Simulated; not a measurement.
The system is Co2Ge.

```
Ge Co
1.0
     4.00528    0.00000    0.00000
    -2.00264    3.46867    0.00000
     0.00000    0.00000    5.01505
Ge Co
2 4
Direct
  0.66667 0.33333 0.75000
  0.33333 0.66667 0.25000
  0.33333 0.66667 0.75000
  0.00000 0.00000 0.00000
  0.00000 0.00000 0.50000
  0.66667 0.33333 0.25000
```

The cell is a database's computed one.

Base run:

* Program: an electronic-structure code
* Functional: PBEsol
* Potentials or basis: built-in PAW
* Cutoff: 420 eV (not typed: the program's choice for these potentials)
* k mesh: 7 × 7 × 5
* Occupations: fermi-dirac, width 0.05 eV
* Spin: collinear spin, ferromagnetic start
* Starting moments: [0.0, 0.0, 2.5, 2.5, 2.5, 2.5] μB
* Fixed moment: 10 μB

Its results: pressure 22.4 GPa; site moments Ge +0.23; Co +2.04, +2.34 μB.

Problem. The run is repeated on the same cell with these changes: fixed moment from 10 μB to 16 μB; moments at the start from [0.0, 0.0, 2.5, 2.5, 2.5, 2.5] to [0.0, 0.0, 4.0, 4.0, 4.0, 4.0]. What comes out?

Solution. Pressure 65.5 GPa; site moments Ge +0.56; Co +2.98, +3.14 μB.

Caveats: the total moment is fixed, so each spin has its own Fermi level; the PAW data sets come from PBE, with cores solved anew for the run's functional, which leaves a small shift of forces and pressure; the thresholds are loose for stress; the pressure on the cell as given is tens of GPa (some runs).

Timing: of two timed runs behind this (PBEsol single point; inputs of 6 atoms), the shorter took 8.1 s of wall time and the longer 11 s, on 2 threads of Arm Neoverse V2. Launch command: `dft run input.yaml --threads 2 --pin off --max-ram 5632MiB --backend cpu --events-out ev --progress --plain --runs-dir out`. The hosts were shared with other jobs. The program was a development build.
